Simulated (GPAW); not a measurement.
# ScS (Fm-3m) in GPAW: a series of runs, part 2 of 2

GPAW 26.7.0. Earlier steps stand in the parts before.

## (4) Relaxation of cell and atoms, PBEsol+D4

run.py reads:

```python
from ase.calculators.mixing import SumCalculator
from ase.filters import FrechetCellFilter
from ase.io import read, write
from ase.optimize import BFGS
from dftd4.ase import DFTD4
from gpaw import GPAW, PW, setup_paths

setup_paths.insert(0, '.')

atoms = read('POSCAR')

calc = GPAW(mode=PW(600),
            xc='PBEsol',
            kpts={'size': (9, 9, 9), 'gamma': True},
            occupations={'name': 'fermi-dirac', 'width': 0.05},
            nbands=19,
            convergence={'density': 1e-05, 'forces': 0.0001},
            maxiter=150,
            txt='gpaw.txt')
atoms.calc = SumCalculator([calc, DFTD4(method='pbesol')])
opt = BFGS(FrechetCellFilter(atoms), trajectory='relax.traj', logfile='-')
done = opt.run(fmax=0.02, steps=100)
calc.write('gs.gpw')
write('result.traj', atoms)
print('Converged:', done)
print('Cell:', atoms.cell.cellpar().round(4))
print('Volume:', round(atoms.get_volume(), 4))
print(atoms.get_scaled_positions().round(5))
```

POSCAR reads:

```
ScS
1.0
    0.0000000000      2.5830000000      2.5830000000
    2.5830000000      0.0000000000      2.5830000000
    2.5830000000      2.5830000000      0.0000000000
Sc S
1 1
Direct
    0.5000000000      0.5000000000      0.5000000000
    0.0000000000      0.0000000000      0.0000000000
```

Potentials or basis: PAW data sets generated in the run's folder for this functional, pw.

On the command line:

```sh
$ gpaw-setup -f PBEsol S Sc
$ OMP_NUM_THREADS=1 python run.py
```

gpaw.txt:

```text
__  _  _
 | _ |_)|_||  |
 |__||  | ||/\| - 26.7.0

Input parameters:
  mode=PW(ecut=600.0),
  convergence={'density': 1e-05, 'forces': 0.0001},
  kpts=MonkhorstPack(size=(9, 9, 9), gamma=True),
  maxiter=150,
  nbands=19,
  occupations=Occupations(name='fermi-dirac', width=0.05),
  xc=XC(name='PBEsol')

Diagonalizing LCAO Hamiltonian
Converting LCAO to pw mode

               Sc

       S

Atoms  # Å, Bohr magnetons
|   | symbol |        x |        y |        z |    initial magnetic moments |
|---|--------|----------|----------|----------|-----------------------------|
| 0 |     Sc | 2.583000 | 2.583000 | 2.583000 | ( 0.0000,  0.0000,  0.0000) |
| 1 |      S | 0.000000 | 0.000000 | 0.000000 | ( 0.0000,  0.0000,  0.0000) |

Unit cell  # Å
| periodic |        x |        y |        z |  lengths |    angles |
|----------|----------|----------|----------|----------|-----------|
|      yes | 0.000000 | 2.583000 | 2.583000 | 3.652914 | 60.000000 |
|      yes | 2.583000 | 0.000000 | 2.583000 | 3.652914 | 60.000000 |
|      yes | 2.583000 | 2.583000 | 0.000000 | 3.652914 | 60.000000 |

Number of symmetries: 48
Symmetry operations  # r_c * U_cc + t_c -> r_c
|    | kind |            matrix            |
|----|------|------------------------------|
|  0 |  σ   |  1, 0, 0,  1, 0,-1,  1,-1, 0 |
|  1 |  C2  |  1, 0, 0,  1,-1, 0,  1, 0,-1 |
|  2 |  E   |  1, 0, 0,  0, 1, 0,  0, 0, 1 |
|  3 |  σ   |  1, 0, 0,  0, 0, 1,  0, 1, 0 |
|  4 |  C4  |  1, 0,-1,  1, 0, 0,  1,-1, 0 |
|  5 |  S6  |  1, 0,-1,  1,-1, 0,  1, 0, 0 |
|  6 |  σ   |  1, 0,-1,  0, 1,-1,  0, 0,-1 |
|  7 |  C3  |  1, 0,-1,  0, 0,-1,  0, 1,-1 |
|  8 |  S6  |  1,-1, 0,  1, 0, 0,  1, 0,-1 |
|  9 |  C4  |  1,-1, 0,  1, 0,-1,  1, 0, 0 |
| 10 |  C3  |  1,-1, 0,  0,-1, 1,  0,-1, 0 |
| 11 |  σ   |  1,-1, 0,  0,-1, 0,  0,-1, 1 |
| 12 |  σ   |  0, 1, 0,  1, 0, 0,  0, 0, 1 |
| 13 |  C4  |  0, 1, 0,  0, 1,-1, -1, 1, 0 |
| 14 |  C3  |  0, 1, 0,  0, 0, 1,  1, 0, 0 |
| 15 |  S6  |  0, 1, 0, -1, 1, 0,  0, 1,-1 |
| 16 |  C2  |  0, 1,-1,  1, 0,-1,  0, 0,-1 |
| 17 |  σ   |  0, 1,-1,  0, 1, 0, -1, 1, 0 |
| 18 |  S4  |  0, 1,-1,  0, 0,-1,  1, 0,-1 |
| 19 |  C4  |  0, 1,-1, -1, 1, 0,  0, 1, 0 |
| 20 |  C3  |  0, 0, 1,  1, 0, 0,  0, 1, 0 |
| 21 |  σ   |  0, 0, 1,  0, 1, 0,  1, 0, 0 |
| 22 |  S6  |  0, 0, 1,  0,-1, 1, -1, 0, 1 |
| 23 |  C4  |  0, 0, 1, -1, 0, 1,  0,-1, 1 |
| 24 |  S4  |  0, 0,-1,  1, 0,-1,  0, 1,-1 |
| 25 |  C3  |  0, 0,-1,  0, 1,-1,  1, 0,-1 |
| 26 |  C2  |  0, 0,-1,  0,-1, 0, -1, 0, 0 |
[... 17 lines left out ...]
| 44 |  C2  | -1, 0, 0,  0, 0,-1,  0,-1, 0 |
| 45 |  i   | -1, 0, 0,  0,-1, 0,  0, 0,-1 |
| 46 |  σ   | -1, 0, 0, -1, 1, 0, -1, 0, 1 |
| 47 |  C2  | -1, 0, 0, -1, 0, 1, -1, 1, 0 |
[... 188 lines left out ...]
No gap
No difference between direct/indirect transitions

Stress tensor  # eV/Ang^3
|         x |         y |         z |
|-----------|-----------|-----------|
|  0.007593 |  0.000000 | -0.000000 |
|  0.000000 |  0.007593 | -0.000000 |
| -0.000000 | -0.000000 |  0.007593 |

Forces  # eV/Ang
|       x |       y |        z |
|---------|---------|----------|
| 0.00000 | 0.00000 |  0.00000 |  # Sc   0
| 0.00000 | 0.00000 | -0.00000 |  # S    1

Diagonalizing LCAO Hamiltonian
Converting LCAO to pw mode

               Sc

       S

Atoms  # Å, Bohr magnetons
|   | symbol |        x |         y |         z |    initial magnetic moments |
|---|--------|----------|-----------|-----------|-----------------------------|
| 0 |     Sc | 2.576430 |  2.576430 |  2.576430 | ( 0.0000,  0.0000,  0.0000) |
| 1 |      S | 0.000000 | -0.000000 | -0.000000 | ( 0.0000,  0.0000,  0.0000) |

Unit cell  # Å
| periodic |        x |        y |        z |  lengths |    angles |
|----------|----------|----------|----------|----------|-----------|
|      yes | 0.000000 | 2.576430 | 2.576430 | 3.643622 | 59.999999 |
|      yes | 2.576430 | 0.000000 | 2.576430 | 3.643622 | 59.999999 |
|      yes | 2.576430 | 2.576430 | 0.000000 | 3.643622 | 59.999999 |
[... 205 lines left out ...]
No gap
No difference between direct/indirect transitions

Stress tensor  # eV/Ang^3
|        x |        y |        z |
|----------|----------|----------|
| 0.002462 | 0.000000 | 0.000000 |
| 0.000000 | 0.002462 | 0.000000 |
| 0.000000 | 0.000000 | 0.002462 |

Forces  # eV/Ang
|        x |        y |       z |
|----------|----------|---------|
|  0.00000 | -0.00000 | 0.00000 |  # Sc   0
| -0.00000 |  0.00000 | 0.00000 |  # S    1

Interpolating wave functions to new cell

               Sc

       S

Atoms  # Å, Bohr magnetons
|   | symbol |         x |         y |        z |    initial magnetic moments |
|---|--------|-----------|-----------|----------|-----------------------------|
| 0 |     Sc |  2.556151 |  2.556151 | 2.556151 | ( 0.0000,  0.0000,  0.0000) |
| 1 |      S | -0.000000 | -0.000000 | 0.000000 | ( 0.0000,  0.0000,  0.0000) |

Unit cell  # Å
| periodic |        x |        y |        z |  lengths |    angles |
|----------|----------|----------|----------|----------|-----------|
|      yes | 0.000000 | 2.556151 | 2.556151 | 3.614944 | 59.999997 |
|      yes | 2.556151 | 0.000000 | 2.556151 | 3.614944 | 59.999997 |
|      yes | 2.556151 | 2.556151 | 0.000000 | 3.614944 | 59.999997 |
[... 205 lines left out ...]
No gap
No difference between direct/indirect transitions

Stress tensor  # eV/Ang^3
|         x |         y |         z |
|-----------|-----------|-----------|
| -0.014564 |  0.000000 |  0.000000 |
|  0.000000 | -0.014564 |  0.000000 |
|  0.000000 |  0.000000 | -0.014564 |

Forces  # eV/Ang
|       x |        y |        z |
|---------|----------|----------|
| 0.00000 | -0.00000 | -0.00000 |  # Sc   0
| 0.00000 |  0.00000 |  0.00000 |  # S    1

# Writing to gs.gpw (mode='')
```

Results:

- Free energy: -13.8745 eV
- Relaxed volume: 16.70 Å³/atom
- Relaxed cell: a = 3.615 Å, b = 3.615 Å, c = 3.615 Å, α = 60.00°, β = 60.00°, γ = 60.00°
- Space group after relaxing (to 0.05 Å): Fm-3m (No. 225)
- Energy gained by relaxing: 5.4 meV/atom
- Ionic steps: 3
- Pressure after relaxing: 0.1 GPa
- Band gap on the k mesh: none (metal or under the smearing width)
- Dispersion energy per atom: -0.238 eV

Step by step:
```tsv
step	energy change (eV)	largest force (eV/Å)	pressure (GPa)	volume (Å³)
1	0.0000	0.0000	-3.31	34.47
2	-0.0047	0.0000	-2.53	34.20
3	-0.0108	0.0000	0.10	33.40
```

Final structure:
```cif
data_structure
_symmetry_space_group_name_H-M 'P 1'
_symmetry_Int_Tables_number 1
_cell_length_a 3.6149
_cell_length_b 3.6149
_cell_length_c 3.6149
_cell_angle_alpha 60.000
_cell_angle_beta 60.000
_cell_angle_gamma 60.000
_cell_volume 33.40
loop_
_atom_site_label
_atom_site_type_symbol
_atom_site_fract_x
_atom_site_fract_y
_atom_site_fract_z
_atom_site_occupancy
Sc1 Sc 0.50000 0.50000 0.50000 1
S1 S 0.00000 0.00000 0.00000 1
```

Levels at points of the mesh, in eV from the Fermi level:
```
           k point  band 6  band 7  band 8  band 9  band 10  band 11
(0.00, 0.00, 0.00)   -2.90   -2.90   -2.90   -0.34    -0.34    -0.34
```

Caveat: the real-space grid changes only in steps as the cell moves; pairwise dispersion overbinds metals, which lowers pressure and volume.

## (5) Relaxation of cell and atoms, RPBE+D3(BJ)

Changes to run.py since step 4:

```diff
@@ -4,11 +4,9 @@
 from ase.optimize import BFGS
-from dftd4.ase import DFTD4
-from gpaw import GPAW, PW, setup_paths
+from dftd3.ase import DFTD3
+from gpaw import GPAW, PW
 
-setup_paths.insert(0, '.')
-
-atoms = read('POSCAR')
+atoms = read('ScS.xyz')
 
 calc = GPAW(mode=PW(600),
-            xc='PBEsol',
+            xc='RPBE',
             kpts={'size': (9, 9, 9), 'gamma': True},
@@ -19,5 +17,5 @@
             txt='gpaw.txt')
-atoms.calc = SumCalculator([calc, DFTD4(method='pbesol')])
+atoms.calc = SumCalculator([calc, DFTD3(method='rpbe', damping='d3bj')])
 opt = BFGS(FrechetCellFilter(atoms), trajectory='relax.traj', logfile='-')
-done = opt.run(fmax=0.02, steps=100)
+done = opt.run(fmax=0.01, steps=60)
 calc.write('gs.gpw')
```

ScS.xyz reads:

```xyz
2
Lattice="0.0000000000 2.5830000000 2.5830000000 2.5830000000 0.0000000000 2.5830000000 2.5830000000 2.5830000000 0.0000000000" Properties=species:S:1:pos:R:3 pbc="T T T"
Sc     2.5830000000      2.5830000000      2.5830000000
S      0.0000000000      0.0000000000      0.0000000000
```

Potentials or basis: the program's PAW data sets (release 1.2.1) made for this functional, pw.

On the command line:

```sh
$ OMP_NUM_THREADS=1 python run.py
```

gpaw.txt:

```text
__  _  _
 | _ |_)|_||  |
 |__||  | ||/\| - 26.7.0

Input parameters:
  mode=PW(ecut=600.0),
  convergence={'density': 1e-05, 'forces': 0.0001},
  kpts=MonkhorstPack(size=(9, 9, 9), gamma=True),
  maxiter=150,
  nbands=19,
  occupations=Occupations(name='fermi-dirac', width=0.05),
  xc=XC(name='RPBE')

Diagonalizing LCAO Hamiltonian
Converting LCAO to pw mode

               Sc

       S

Atoms  # Å, Bohr magnetons
|   | symbol |        x |        y |        z |    initial magnetic moments |
|---|--------|----------|----------|----------|-----------------------------|
| 0 |     Sc | 2.583000 | 2.583000 | 2.583000 | ( 0.0000,  0.0000,  0.0000) |
| 1 |      S | 0.000000 | 0.000000 | 0.000000 | ( 0.0000,  0.0000,  0.0000) |

Unit cell  # Å
[... 1095 lines left out ...]
|---|--------|----------|-----------|----------|-----------------------------|
| 0 |     Sc | 2.441469 |  2.441469 | 2.441469 | ( 0.0000,  0.0000,  0.0000) |
| 1 |      S | 0.000000 | -0.000000 | 0.000000 | ( 0.0000,  0.0000,  0.0000) |

Unit cell  # Å
| periodic |        x |         y |        z |  lengths |    angles |
|----------|----------|-----------|----------|----------|-----------|
|      yes | 0.000000 |  2.441469 | 2.441469 | 3.452758 | 60.000000 |
|      yes | 2.441469 | -0.000000 | 2.441469 | 3.452758 | 60.000000 |
|      yes | 2.441469 |  2.441469 | 0.000000 | 3.452758 | 60.000000 |

Number of symmetries: 48
Symmetry operations  # r_c * U_cc + t_c -> r_c
|    | kind |            matrix            |
|----|------|------------------------------|
|  0 |  σ   |  1, 0, 0,  1, 0,-1,  1,-1, 0 |
|  1 |  C2  |  1, 0, 0,  1,-1, 0,  1, 0,-1 |
|  2 |  E   |  1, 0, 0,  0, 1, 0,  0, 0, 1 |
|  3 |  σ   |  1, 0, 0,  0, 0, 1,  0, 1, 0 |
|  4 |  C4  |  1, 0,-1,  1, 0, 0,  1,-1, 0 |
|  5 |  S6  |  1, 0,-1,  1,-1, 0,  1, 0, 0 |
|  6 |  σ   |  1, 0,-1,  0, 1,-1,  0, 0,-1 |
|  7 |  C3  |  1, 0,-1,  0, 0,-1,  0, 1,-1 |
|  8 |  S6  |  1,-1, 0,  1, 0, 0,  1, 0,-1 |
[... 228 lines left out ...]
Stress tensor  # eV/Ang^3
|         x |         y |         z |
|-----------|-----------|-----------|
| -0.210211 |  0.000000 | -0.000000 |
|  0.000000 | -0.210211 | -0.000000 |
| -0.000000 | -0.000000 | -0.210211 |

Forces  # eV/Ang
|        x |       y |        z |
|----------|---------|----------|
| -0.00000 | 0.00000 | -0.00000 |  # Sc   0
| -0.00000 | 0.00000 | -0.00000 |  # S    1

# Writing to gs.gpw (mode='')
```

Results:

| Item | Value |
| --- | --- |
| Free energy | -16.4272 eV |
| Relaxed volume | 14.55 Å³/atom |
| Relaxed cell | a = 3.453 Å, b = 3.453 Å, c = 3.453 Å, α = 60.00°, β = 60.00°, γ = 60.00° |
| Space group after relaxing (to 0.05 Å) | Fm-3m (No. 225) |
| Energy gained by relaxing | 183.2 meV/atom |
| Ionic steps | 5 |
| Pressure after relaxing | 0.0 GPa |
| Band gap on the k mesh | none (metal or under the smearing width) |
| Dispersion energy per atom | -2.628 eV |

Step by step:
```tsv
step	energy change (eV)	largest force (eV/Å)	pressure (GPa)	volume (Å³)
1	0.0000	0.0000	-18.94	34.47
2	-0.1583	0.0000	-15.41	32.99
3	-0.3543	0.0000	4.81	28.29
4	-0.3661	0.0000	-0.65	29.22
5	-0.3663	0.0000	-0.02	29.11
```

Final structure:
```
Sc S
1.0
     0.00000    2.44147    2.44147
     2.44147    0.00000    2.44147
     2.44147    2.44147    0.00000
Sc S
1 1
Direct
  0.50000 0.50000 0.50000
  0.00000 0.00000 0.00000
```

Levels at points of the mesh, in eV from the Fermi level:
| k point | band 5 | band 6 | band 7 | band 8 | band 9 | band 10 | band 11 | band 12 | band 13 | band 14 |
| --- | --- | --- | --- | --- | --- | --- | --- | --- | --- | --- |
| (0.00, 0.00, 0.00) | -16.34 | -2.81 | -2.81 | -2.81 | -0.45 | -0.45 | -0.45 | 0.22 | 0.22 | 4.53 |

Caveat: the real-space grid changes only in steps as the cell moves; the volume moved by over 15 % at a fixed basis, so the end points are rough; the volume moved by -16 % from the deposited cell, more than functionals usually miss; pairwise dispersion overbinds metals, which lowers pressure and volume.

## (6) Overview

| level | potentials or basis | cell | optimizer | fmax | max steps | target pressure | gap on the mesh (eV) | pressure (GPa) | relaxed volume (Å³/atom) |
| --- | --- | --- | --- | --- | --- | --- | --- | --- | --- |
| PBE+D4 | GPAW PAW data sets (gpaw-data 1.2.1), pw | relaxed to 1 GPa | LBFGS | 0.02 eV/Å | 40 | 1 GPa | none | 1.0 | - |
| PBEsol+D3(BJ) | PAW data sets generated in the run's folder for this functional, pw | relaxed | LBFGS | 0.02 eV/Å | 40 | - | none | 0.0 | 16.44 |
| PBEsol+D4 | PAW data sets generated in the run's folder for this functional, pw | relaxed | BFGS | 0.02 eV/Å | 100 | - | none | 0.1 | 16.70 |
| RPBE+D3(BJ) | the program's PAW data sets (release 1.2.1) made for this functional, pw | relaxed | BFGS | 0.01 eV/Å | 60 | - | none | 0.0 | 14.55 |

Alike in all rows: task relaxation of cell and atoms; no spin polarisation; k mesh 9 × 9 × 9; cutoff (eV) 600; smearing fermi-dirac 0.05 eV.

Caveats: the real-space grid changes only in steps as the cell moves; pairwise dispersion overbinds metals, which lowers pressure and volume; the volume moved by over 15 % at a fixed basis, so the end points are rough (some runs); the volume moved by -16 % from the deposited cell, more than functionals usually miss (some runs).

Total energies depend on the potentials used, so only differences within one code and one set of settings carry meaning.
